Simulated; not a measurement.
BaF2 under changes of volume

One of the cells (17.812 Å³/atom); the others are scaled copies at fixed shape and fractional positions:

```xyz
6
Lattice="4.4554 0.0000 0.0000 -2.2277 3.8585 0.0000 0.0000 0.0000 6.2167" Properties=species:S:1:pos:R:3 pbc="T T T"
Ba    2.2277    1.2862    4.6625
Ba    0.0000    2.5723    1.5542
F     0.0000    2.5723    4.6625
F     2.2277    1.2862    1.5542
F     0.0000    0.0000    0.0000
F     0.0000    0.0000    3.1083
```

The cell comes from a database or a generator and needn't be the stable form of this composition.

```yaml
Program: an electronic-structure code
Functional: LDA
Potentials_or_basis: built-in PAW
Cutoff: "420 eV (not typed: the program's choice for these potentials)"
k_mesh: 6 × 6 × 4
Occupations: fermi-dirac, width 0.05 eV
Spin: no spin polarisation
```

| volume (Å³/atom) | energy over the lowest point (meV/atom) | pressure (GPa) | gap on the mesh (eV) |
| --- | --- | --- | --- |
| 16.743 | 0.00 | -4.5 | 6.03 |
| 17.099 | 11.36 | -5.7 | 5.94 |
| 17.456 | ? | ? | ? |
| 17.812 | 41.28 | -7.7 | 5.69 |
| 18.168 | 59.38 | -8.5 | 5.58 |
| 18.524 | 79.08 | -9.2 | 5.46 |
| 18.881 | 100.33 | -9.9 | 5.35 |

Problem. What does the run at 17.456 Å³/atom give?

Solution. Energy over the lowest point 25.12 meV/atom; pressure -6.8 GPa; gap on the mesh 5.82 eV.

Worked out: A Birch-Murnaghan fit of order 3 (a polynomial in V^(-2/3)) to the other rows has no minimum within the range. It gives 25.24 meV/atom at 17.456 Å³/atom, against the run's 25.12, and -dE/dV = -6.8 GPa, against -6.8. A parabola through the other rows of the gap, of slope -5.61 eV per unit of ln V there, gives 5.81 eV, against the run's 5.82.

Energies are extrapolated to zero smearing.

Caveats: spin-orbit coupling is left out, which moves the levels of the heavy elements; the PAW data sets come from PBE, with cores solved anew for the run's functional, which leaves a small shift of forces and pressure.

A mesh can miss the band edges.

Cost: 7 timed runs behind this (LDA single point; inputs of 6 atoms) took 3.7 to 5.1 s of wall time each (median 4 s), on one thread of Intel Xeon at 2.3 GHz. Launch command: `dft run input.yaml --threads 1 --pin off --max-ram 3584MiB --backend cpu --events-out ev --progress --plain --runs-dir out`. The hosts were shared with other jobs. The program was a development build.
